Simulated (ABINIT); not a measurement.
SnS2 (Berndtite-2T):

```xyz
3
Lattice="3.6390 0.0000 0.0000 -1.8195 3.1515 0.0000 0.0000 0.0000 5.8680" Properties=species:S:1:pos:R:3 pbc="T T T"
Sn    0.0000    0.0000    0.0000
S     1.8195    1.0505    4.4010
S     0.0000    2.1010    1.4670
```

Base run:

* Program: ABINIT 10.8.3 (patched build)
* Functional: RPBE
* Potentials or basis: JTH PAW PBE v2.0
* Cutoff: 707 eV
* k mesh: 8 × 8 × 5
* Occupations: fermi-dirac, width 0.05 eV
* Spin: no spin polarisation

Its results: band gap on the k mesh 1.55 eV, indirect (least direct gap 2.02 eV); pressure 6.1 GPa; largest force 0.274 eV/Å.

Problem. The run is repeated on the same cell with these changes: functional from RPBE to LDA. What comes out?

Solution. Band gap on the k mesh 1.28 eV, indirect (least direct gap 1.72 eV); pressure -0.8 GPa; largest force 0.017 eV/Å.

LDA binds more tightly than RPBE, so the same cell stands under less pressure.

Caveats: the PAW data sets were made with another functional, which shifts forces and pressure a little; spin-orbit coupling is left out, which moves the levels of the heavy elements; an odd mesh through Γ misses points on the zone boundary, where band edges often lie; this functional lacks dispersion, which binds the layers, so the pressure and a relaxed spacing across them are unreliable (some runs).

Wall time of the runs with 3 atoms in the input: LDA single point, 49 s; RPBE single point, 55 s. They ran on one thread of Arm Neoverse V2. Launch command: `abinit run.abi > log 2>&1`. This isn't a like-for-like benchmark. The hosts were shared with other jobs.
